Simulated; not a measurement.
# LaMnSbO (P4/nmm): from the first guess to the electronic structure, part 2 of 2

Aim: bring LaMnSbO (P4/nmm) to zero pressure, then compute its bands, density of states and charges.

DFT PBE, scalar-relativistic, plane waves, PAW. Spin polarisation is switched off on purpose; where the compound carries moments, volume, stiffness and gap are then not the real material's.

## (5) Bands and density of states at the final cell

input.yaml

```yaml
crystal:
  lattice:
    - [4.069642363, 0.0, 0.0]
    - [0.0, 4.069642363, 0.0]
    - [0.0, 0.0, 9.5697281468]
  atoms:
    - { symbol: La, position: [0.0, 0.5, 0.8713680753] }
    - { symbol: La, position: [0.5, 0.0, 0.1286319247] }
    - { symbol: Mn, position: [0.0, 0.0, 0.5] }
    - { symbol: Mn, position: [0.5, 0.5, 0.5] }
    - { symbol: Sb, position: [0.5, 0.0, 0.6630311036] }
    - { symbol: Sb, position: [0.0, 0.5, 0.3369688964] }
    - { symbol: O, position: [0.5, 0.5, 0.0] }
    - { symbol: O, position: [0.0, 0.0, 0.0] }
basis:
  ecutwfc: 420
  ecutrho_ratio: 4
kpoints:
  mp_grid: { grid: [8, 8, 4] }
  band_path:
    path:
      - [[0.0, 0.0, 0.0], [0.0, 0.5, 0.0], [0.5, 0.5, 0.0], [0.0, 0.0, 0.0], [0.0, 0.0, 0.5], [0.0, 0.5, 0.5], [0.5, 0.5, 0.5], [0.0, 0.0, 0.5]]
      - [[0.0, 0.5, 0.0], [0.0, 0.5, 0.5]]
      - [[0.5, 0.5, 0.0], [0.5, 0.5, 0.5]]
    npoints: 14
hamiltonian:
  xc: pbe
scf:
  occupations: { method: gaussian, width: 0.05 }
  n_extra_bands: 31
output:
  forces: true
  stress: true
  eigenvalues: true
  populations: true
  hubbard: { sites: [{ species: La, l: f }] }
  dos: { projected: true, de: 0.02, nscf_kmesh: { grid: [12, 12, 6] } }
  bader: true
```

Started as:

```sh
$ dft run input.yaml --threads 2 --pin off --max-ram 5120MiB --backend cpu --events-out ev --progress --plain --runs-dir out
```

The log of the run:

```text
Warning: RAYON_NUM_THREADS=2 ignored (pool sized by the plan → 2); use --threads N
La: projections on atomic orbitals take those of the free atom [Kr 4d10] 4f0 5s2 5p6 5d1 6s2, of charge +0.00 (hamiltonian.pseudopotentials.projection_atoms); the dataset's partial waves leave at most 1.9e-5 of an orbital's norm unspanned inside its sphere
scf.n_extra_bands = 31 over 47 filled bands (N_el = 94.0): the run solves 78 bands
Engine: dft, x86_64-unknown-linux-gnu
Pseudopotentials: kind: paw
Pseudopotential: La, paw, valence charge 11, recommended cutoff 420 eV (normal), La.paw
Pseudopotential: Mn, paw, valence charge 15, recommended cutoff 420 eV (normal), Mn.paw
Pseudopotential: Sb, paw, valence charge 15, recommended cutoff 420 eV (normal), Sb.paw
Pseudopotential: O, paw, valence charge 6, recommended cutoff 420 eV (normal), O.paw
Functional definition: PBE
  parameter kappa = 0.804
  parameter beta = 0.06672455060314922
  exchange = pbe_x(kappa = kappa, mu = beta*pi^2/3)
  correlation = pbe_c(beta = beta)
Crystal: 8 atoms, lattice volume = 158.494 Å³
Basis set: ecut = 420 eV, 3103 PW (Γ), exchange–correlation on 60×60×128 points (8 copies of the dense FFT grid, shifted against one another)
Bands: 78, of which v1, the nominal top of the filled ones, is band 47 counted from 1 (46 counted from 0)
Symmetry: 16 space group operations
Space group: P4/nmm (ITA 129), of the structure as read, at distance tolerance 5.4e-5 Å
k-points: 45 of 256
Non-local potential: La, projectors of the file, l = 0: 3, l = 1: 2, l = 2: 2, l = 3: 3
Non-local potential: Mn, projectors of the file, l = 0: 3, l = 1: 2, l = 2: 3, l = 3: 1
Non-local potential: Sb, projectors of the file, l = 0: 2, l = 1: 2, l = 2: 2, l = 3: 2
Non-local potential: O, projectors of the file, l = 0: 2, l = 1: 2, l = 2: 1
PAW form: soft (Blöchl's): semilocal exchange-correlation on the pseudo side does not see the compensation charge
PAW one-centre angular grid: La, 590 points (default); XC on 64 Gauss nodes
PAW one-centre angular grid: Mn, 590 points (default); XC on 64 Gauss nodes
PAW one-centre angular grid: Sb, 590 points (default); XC on 64 Gauss nodes
PAW one-centre angular grid: O, 110 points (default); XC on 64 Gauss nodes
Initial density: superposition of atomic densities (neutral atoms: chi_scale 0, normalization atom), corrected by the library's trained network
Initial wavefunctions: pseudopotential atomic-orbital guess
Functional: x = pbe(κ = 0.804, μ = 0.2195149727645171), c = pbe(β = 0.06672455060314922)
SCF iter   1: F=—  HF=-34408.797306 eV  |F-HF|=—  |Δ(HF+E_count)|=         —  Δρ=1.12e-2  dr2=2.03e-1  ethr=1.77e-3  ⟨swp⟩=5.5  Hψ=12783  notcnv=0  defer=235
preconditioner: auto → Resta (q_TF=auto, 2.501 Å⁻¹)  ε∞=5.2  [insulator: Δε(μ)=0.128 eV  Ē_g=10.529 eV  σ=0.050 eV  W_gap=0.92  n_scr=38 (ndim 8)  ℏωp=21.7 eV  f_vac=0.000  D(μ)=3.03/eV (n_scr^D=16)  ε∞_Penn≈5.2]
SCF iter   2: F=—  HF=-34408.787304 eV  |F-HF|=—  |Δ(HF+E_count)|=   1.00e-2  Δρ=4.68e-3  dr2=4.24e-2  ethr=2.16e-4  ⟨swp⟩=2.0  Hψ=4258  notcnv=0  defer=806
SCF iter   3: F=—  HF=-34408.784993 eV  |F-HF|=—  |Δ(HF+E_count)|=   2.31e-3  Δρ=9.28e-4  dr2=1.47e-3  ethr=4.51e-5  ⟨swp⟩=2.0  Hψ=3166  notcnv=0  defer=806
SCF iter   4: F=—  HF=-34408.784783 eV  |F-HF|=—  |Δ(HF+E_count)|=   2.09e-4  Δρ=2.66e-4  dr2=1.60e-4  ethr=1.56e-6  ⟨swp⟩=2.0  Hψ=4450  notcnv=0  defer=806
SCF iter   5: F=—  HF=-34408.784775 eV  |F-HF|=—  |Δ(HF+E_count)|=   8.42e-6  Δρ=1.20e-4  dr2=1.91e-5  ethr=1.70e-7  ⟨swp⟩=2.0  Hψ=3099  notcnv=0  defer=806
SCF iter   6: F=—  HF=-34408.784742 eV  |F-HF|=—  |Δ(HF+E_count)|=   3.31e-5  Δρ=3.33e-5  dr2=1.14e-6  ethr=2.04e-8  ⟨swp⟩=2.2  Hψ=3871  notcnv=0  defer=827
SCF iter   7: F=-34408.784742 eV  HF=-34408.784742 eV  |F-HF|=5.48e-9  |Δ(HF+E_count)|=   4.30e-7  Δρ=7.04e-6  dr2=7.02e-8  ethr=1.06e-10  ⟨swp⟩=9.3  Hψ=20013  notcnv=0
SCF 1 converged in 7 iterations: F = -34408.784742 eV  dr2 = 7.02e-8
NSCF: frozen V_eff on 129 k-points
NSCF: frozen V_eff on 112 k-points
SCF converged after 7 iterations
Free energy (F): -34408.784742 eV
Harris-Foulkes:  -34408.784742 eV  (|F-HF|=5.48e-9)
Internal energy: -34408.780495 eV  (E = F + TS)
E sigma→0 (E₀):  -34408.782619 eV
Entropy (-TS):   -0.004247 eV (-0.531 meV/atom)
Fermi energy:    12.306697 eV
--- Per-component energies (eV) ---
  E_band       = -816.721590
  E_kinetic    = 1769.895864
  E_local      = -10665.342077  (includes V_loc(G=0)·N_el)
  E_nonlocal   = 1501.619682
  E_hartree    = 4673.883096
  E_xc         = -933.824424
  E_vxc        = -971.668134  (∫ρ·V_xc dr)
  E_paw        = -22907.514618  (= ΣΔE_a)
  E_vpaw       = -1799.001554  (= ΣTr[D̂ρ^β])
  E_aug_tail   = 0.004830  (compensation charges beyond the density's cutoff)
  E_ewald      = -7847.502847
  E_smearing   = -0.004247  (= −TS)
  E_closure    = -0.000000  (closes the sum)
  Σ components = -34408.784742   (vs F -34408.784742, Δ=0.00e0)
--- Forces (eV/Å), atoms counted from 1 ---
  atom   1  La     0.00000000     0.00000000     0.00034857
  atom   2  La     0.00000000     0.00000000    -0.00034857
  atom   3  Mn     0.00000000     0.00000000     0.00000000
  atom   4  Mn     0.00000000     0.00000000    -0.00000000
  atom   5  Sb     0.00000000     0.00000000    -0.00029020
  atom   6  Sb     0.00000000     0.00000000     0.00029020
  atom   7  O      0.00000000     0.00000000     0.00000000
  atom   8  O      0.00000000     0.00000000     0.00000000
  max |Σ_I F_I| component: 8.33e-17 eV/Å
--- Stress (GPa, compression-positive) ---
       -0.001457       0.000000       0.000000
        0.000000      -0.001457       0.000000
        0.000000       0.000000      -0.000874
  P = ⅓ Tr σ = -0.0013 GPa (-0.013 kbar)
--- Band table (eV; the first three rows and the last of 45) ---
  k-point 0: bands = ["-66.4586", "-66.4427", "-35.3049", "-35.3049", "-35.2213", "-35.2213", "-35.1855", "-35.1671", "-20.0472", "-19.8383", "-16.1102", "-16.1047", "-16.0868", "-16.0868", "-16.0864", "-16.0864", "-16.0806", "-16.0783", "-16.0479", "-16.0477", "-7.1941", "-5.9139", "-3.9220", "-3.9220", "-3.5311", "-3.4565", "-3.4565", "-2.2482", "1.8598", "2.9140", "7.1522", "7.4952", "7.7523", "7.7523", "8.2042", "8.9640", "8.9640", "9.3250", "9.9637", "9.9637", "10.6126", "10.8943", "10.8943", "11.8722", "11.8746", "12.7696", "12.7696", "12.8071", "12.8227", "13.4477", "14.0801", "14.2459", "14.6160", "14.6160", "14.7002", "14.9097", "14.9097", "15.0043", "15.0332", "15.1219", "15.1219", "15.1375", "15.1375", "15.2759", "15.4540", "15.4540", "15.6281", "15.6636", "15.9952", "16.2629", "16.7084", "16.9372", "17.1805", "18.0197", "18.0197", "18.3126", "18.4596", "18.9859"]
  k-point 1: bands = ["-66.4586", "-66.4427", "-35.3049", "-35.3049", "-35.2213", "-35.2213", "-35.1855", "-35.1671", "-20.0472", "-19.8383", "-16.1102", "-16.1047", "-16.0868", "-16.0868", "-16.0864", "-16.0864", "-16.0806", "-16.0783", "-16.0480", "-16.0476", "-7.1940", "-5.9139", "-3.9220", "-3.9220", "-3.5342", "-3.4564", "-3.4564", "-2.2428", "1.8452", "2.9356", "6.9767", "7.4942", "7.7494", "7.7494", "8.5125", "8.9806", "8.9806", "9.2491", "9.9283", "9.9283", "10.6126", "10.9243", "10.9243", "11.9073", "11.9380", "12.5905", "12.7730", "12.7730", "12.8070", "13.4477", "13.8756", "14.3918", "14.5193", "14.5193", "14.7000", "14.9473", "14.9473", "15.0054", "15.0435", "15.0644", "15.0644", "15.2183", "15.2183", "15.2816", "15.4913", "15.4913", "15.6174", "15.6614", "15.9043", "16.2113", "17.0095", "17.0311", "17.1830", "17.9368", "17.9368", "18.1888", "18.6558", "19.1580"]
  k-point 2: bands = ["-66.4586", "-66.4427", "-35.3049", "-35.3049", "-35.2213", "-35.2213", "-35.1855", "-35.1671", "-20.0472", "-19.8383", "-16.1102", "-16.1047", "-16.0868", "-16.0868", "-16.0864", "-16.0864", "-16.0806", "-16.0783", "-16.0480", "-16.0476", "-7.1938", "-5.9139", "-3.9220", "-3.9220", "-3.5374", "-3.4564", "-3.4564", "-2.2375", "1.8311", "2.9569", "6.8451", "7.4931", "7.7465", "7.7465", "8.9485", "8.9979", "8.9979", "9.0050", "9.8938", "9.8938", "10.6126", "10.9528", "10.9528", "11.9421", "12.1367", "12.2298", "12.7767", "12.7767", "12.8068", "13.4477", "13.7451", "14.4420", "14.4420", "14.4622", "14.6998", "14.9806", "14.9806", "15.0064", "15.0334", "15.0334", "15.0539", "15.2522", "15.2522", "15.3098", "15.5014", "15.5343", "15.5343", "15.6591", "15.9440", "16.1717", "17.1066", "17.1855", "17.3160", "17.8670", "17.8670", "18.0652", "19.0983", "19.1430"]
  k-point 44: bands = ["-66.4505", "-66.4505", "-35.3150", "-35.3150", "-35.2134", "-35.2134", "-35.1759", "-35.1759", "-19.8493", "-19.8493", "-16.0941", "-16.0941", "-16.0936", "-16.0936", "-16.0866", "-16.0866", "-16.0835", "-16.0835", "-16.0415", "-16.0415", "-7.5703", "-7.5703", "-3.8334", "-3.8334", "-3.8324", "-3.8324", "-1.8209", "-1.8209", "3.4008", "3.4008", "7.5978", "7.5978", "7.8787", "7.8787", "8.8812", "8.8812", "9.1772", "9.1772", "9.5695", "9.5695", "10.2965", "10.2965", "11.0464", "11.0464", "11.0641", "11.0641", "12.1206", "12.1206", "12.4898", "12.4898", "13.4968", "13.4968", "14.7115", "14.7115", "14.8289", "14.8289", "14.9393", "14.9393", "15.1043", "15.1043", "15.2135", "15.2135", "15.2934", "15.2934", "15.3107", "15.3107", "15.8239", "15.8239", "15.9457", "15.9457", "16.2691", "16.2691", "16.9178", "16.9178", "19.2174", "19.2174", "19.4999", "19.4999"]
--- Löwdin populations: 8 sites ---
  site symbol       q [e]
     0     La     10.3572
     1     La     10.3572
     2     Mn     14.6811
     3     Mn     14.6811
     4     Sb     15.2204
     5     Sb     15.2204
     6      O      6.4888
     7      O      6.4888
  spilling = 0.005372 (of n_electrons = 94.000000)
--- Bader charges: 8 sites ---
  site symbol  charge [e]  shift [e]
     0     La      1.8907     0.0003
     1     La      1.8907     0.0003
     2     Mn      0.1969     0.0020
     3     Mn      0.1969     0.0020
     4     Sb     -0.7843     0.0020
     5     Sb     -0.7843     0.0020
     6      O     -1.3033     0.0003
     7      O     -1.3033     0.0003
  estimated error of the sums over rays = 6.1e-4 e
--- Occupation matrices: 2 shells (Löwdin-built; ε = 2.00e-2, provisional) ---
  La0 f_4F: site group C4v (4mm)
  La0 f_4F -      Tr n = 0.1533  λ = 0.014 0.014 0.021 0.023 0.023 0.023 0.035  [7× z3 0.14 E(0.57)]
  La1 f_4F: site group C4v (4mm)
  La1 f_4F -      Tr n = 0.1533  λ = 0.014 0.014 0.021 0.023 0.023 0.023 0.035  [7× z3 0.14 E(0.57)]
  Tr n, λ and their labels are of the run-group-symmetrised matrices; stabiliser: 32 of 32 elements of G0×{1,Θ} (closed), max defect 8.7e-17 at τ = 4.2e-3
```

Wall time 66 s (2 threads of Intel Xeon 6975P-C (Granite Rapids), shared host); peak memory 1.2 GiB.

In short: volume 19.812 Å³/atom, pressure 0.00 GPa, metallic.

From the band file, the three levels under and over the Fermi level at the path's corners (eV, zero at the Fermi level):

| point | filled | empty |
| --- | --- | --- |
| Γ | -1.41 -0.43 -0.43 | 0.46 0.46 0.50 |
| X | -0.52 -0.30 -0.30 | 0.90 0.90 1.46 |
| M | -1.25 -0.18 -0.18 | 0.18 0.18 1.17 |
| Z | -0.36 -0.17 -0.08 | 0.47 0.47 0.50 |
| R | -0.54 -0.31 -0.31 | 1.07 1.07 1.51 |
| A | -1.24 -0.19 -0.19 | 0.18 0.18 1.19 |

Bands that cross the Fermi level on the path (counted from 0), with the number of crossings: 45: 3, 46: 4, 47: 4.

The density of states, summed over windows 1 eV wide (Fermi level at zero):

```csv
from,to,total,La 4f,Mn 3d,La 5d,O 2p,Sb 5p
-7,-6,0.00,0.00,0.00,0.00,0.00,0.00
-6,-5,0.19,0.00,0.00,0.04,0.09,0.03
-5,-4,8.45,0.13,0.21,1.59,4.64,1.09
-4,-3,6.77,0.21,0.51,0.51,3.43,1.42
-3,-2,6.69,0.10,2.09,0.28,0.83,3.06
-2,-1,4.48,0.04,2.89,0.14,0.08,1.09
-1,0,7.08,0.07,6.07,0.22,0.06,0.36
0,1,5.50,0.21,4.10,0.31,0.06,0.50
1,2,4.72,0.57,2.38,0.64,0.05,0.82
2,3,23.80,20.30,0.58,1.71,0.18,0.46
3,4,9.01,4.96,0.27,2.44,0.34,0.39
4,5,7.33,0.86,0.21,3.69,0.33,0.41
5,6,6.99,0.29,0.12,3.47,0.50,0.42
```

Below -7 eV the file holds 3.5 more states, down to its end at -10 eV.


## (6) Outcome

What follows sums up all 2 parts. Changes of volume or cell count from the first structure of part 1.

```
                 quantity                                                                      value
              space group                                                           P4/nmm (No. 129)
        conventional cell  a = 4.070 Å, b = 4.070 Å, c = 9.570 Å, α = 90.00°, β = 90.00°, γ = 90.00°
                   volume                                                             19.812 Å³/atom
                 pressure                                                                   0.00 GPa
                      gap                                                               none (metal)
states at the Fermi level                                                    about 8 per eV per cell
            Bader charges                                    La +1.89; Mn +0.20; Sb -0.78; O -1.30 e
```

**Reading.** From the first run shown, the volume went from 22.70 to 19.81 Å³/atom (-12.7 %) in 2 runs, where the pressure is zero within 0.01 GPa. Bands cross the Fermi level, so it is a metal at this level; the largest share of the states at the Fermi level is Mn 3d (94 % of the projected weight). The Bader partition leaves La most positive, at +1.89 e. A measured lattice constant a of LaMnSbO is 4.2395 Å (300 K; “Structural and 121Sb M\"ossbauer Spectroscopic Investigations of the Antimonide Oxides REMnSbO (RE = La, Ce, Pr, Nd, Sm, Gd, Tb) and REZnSbO (RE = La, Ce, Pr)”, 2008, arxiv:0804.1855); the calculated 4.070 Å misses it by -4.0 %. The calculation is for 0 K without zero-point motion. Spin polarisation wasn't allowed in this run. Spin–orbit coupling is left out, though the cell holds La; it can open a gap where p bands cross. 
